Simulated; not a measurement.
Crystal: SbAs.

```
Sb As
1.0
     2.03271    1.17359    3.71659
    -2.03271    1.17359    3.71659
     0.00000   -2.34718    3.71659
Sb As
1 1
Direct
  0.77090 0.77090 0.77090
  0.22910 0.22910 0.22910
```

The cell is a database's computed one.

Base run:

| Quantity | Value |
| --- | --- |
| Program | unnamed code |
| Functional | PBEsol |
| Potentials or basis | all-electron LAPW, relativistic spinors |
| Cutoff | 251 eV |
| Density cutoff | 1004 eV |
| Basis error allowed | 0.001 eV/atom |
| k mesh | 6 × 6 × 6 |
| Occupations | fermi-dirac, width 0.05 eV |
| Spin | spin-orbit coupling, no magnetisation |

Its results: pressure -1.8 GPa; largest force 0.045 eV/Å.

Problem. The run is repeated on the same cell with these changes: functional from PBEsol to LDA. What comes out?

Solution. Pressure -3.1 GPa; largest force 0.054 eV/Å.

LDA binds more tightly than PBEsol, so the same cell stands under less pressure.

Caveats: the k mesh is thin for a metal, which can move the energy by tens of meV per atom.

Not every run made on this cell is shown here.

Wall times with 2 atoms in the input: LDA band structure with spin-orbit coupling, 1.9 min on one thread of Intel Xeon at 2.7 GHz; PBEsol band structure with spin-orbit coupling, 4.9 min on one thread of AMD EPYC (Zen 3). This isn't a like-for-like benchmark. The hosts were shared with other jobs. The program was a development build.
